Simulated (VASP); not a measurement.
Here is a VASP 6.6.1 calculation.

File INCAR:

```
SYSTEM = SnIr
ALGO = Normal ; EDIFF = 1E-6
ENCUT = 520 ; GGA = PE
ISIF = 2 ; ISMEAR = 0
LASPH = .True. ; LCHARG = .True.
LELF = .True. ; LREAL = .False.
LVHAR = .True. ; LWAVE = .False.
NBANDS = 31 ; NELM = 100
PREC = Accurate ; SIGMA = 0.1
```

The input KPOINTS:

```
k-points
0
Gamma
  6 6 4
  0 0 0
```

Contents of POSCAR:

```
SnIr
1.0
    3.9799995206      0.0000000000      0.0000000000
   -1.9899997603      3.4467806919      0.0000000000
    0.0000000000      0.0000000000      5.6300000000
Sn Ir
2 2
Direct
    0.3333333333      0.6666666667      0.2500000000
    0.6666666667      0.3333333333      0.7500000000
    0.0000000000      0.0000000000      0.0000000000
    0.0000000000      0.0000000000      0.5000000000
```

Potentials or basis: VASP PAW PBE potentials, release 64 (Sn_d, Ir).

The run is started by

```bash
$ cat potpaw_PBE.64/Sn_d/POTCAR potpaw_PBE.64/Ir/POTCAR > POTCAR
$ mpirun -np 1 vasp_std > vasp.out
```

Task: Predict the pressure.

Result: 5.2 GPa.

Task: What does it give for the band gap on the k mesh?

Result: None (metal or under the smearing width).

The run has no spin-orbit coupling, so splittings on Ir are missing.

Run time: the PBE single point behind this (4 atoms in its input) took 20 s (wall time) on one MPI rank of Intel Xeon 6975P-C (Granite Rapids). The host was shared with other jobs.
